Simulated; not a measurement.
# TiCd: a fit and a missing row

TiCd, P4/nmm, a = 2.883 Å, c = 9.019 Å. The structure is a COD entry; whether it is the stable form wasn't checked. The program: r2SCAN, PAW, 500 eV, Γ-centred 14×14×6 mesh on 4 atoms, Gaussian smearing 0.10 eV; no spin polarisation. Shape and atoms are relaxed at each volume; pressure is positive in compression.

| V (Å³/atom) | P (GPa) |
| --- | --- |
| 17.058 | 10.72 |
| 17.621 | 6.49 |
| 18.183 | 2.95 |
| 18.746 | 0.00 |
| 19.308 | -2.48 |
| 19.870 | -4.51 |
| 20.620 | ? |

Q: Take V0 = 18.746 Å³/atom, fit the third-order Birch–Murnaghan form to the other rows, and predict the missing pressure.

A: With the Eulerian strain f = ½[(V0/V)^(2/3) − 1] and y = P/[3f(1 + 2f)^(5/2)], the form is the line y = B0 + 1.5 B0 (B0′ − 4) f. Rows (f, y): 0.03246, 94.1; 0.02106, 92.7; 0.01027, 91.0; -0.00975, 89.1; -0.01904, 87.0. Means f = 0.007000, y = 90.780; Σ(Δf)² = 0.001815, ΣΔfΔy = 0.2388; the slope is their ratio. y = 89.86 + 131.6 f GPa, so B0 = 89.9 GPa and B0′ = 4 + 2 × (131.6)/(3 × 89.86) = 4.98. At V = 20.620, f = -0.03077, y = 85.81 and P = -6.76 GPa. The run gave -6.69 GPa, so the fit is 0.07 GPa too low, a small miss on the scale of the series. The form still works here, 27 % of the fitted range beyond its end.

1 further run of this set didn't finish or converge.

Wall-clock times with 4 atoms in the input, where recorded: r2SCAN fixed-volume relaxation (6 runs), 2.9 to 5 min each; r2SCAN cell relaxation, 6.1 min. They ran on one thread of Arm Neoverse V1 or Arm Neoverse V2. This isn't a like-for-like benchmark. The hosts were shared with other jobs. The program was a development build.
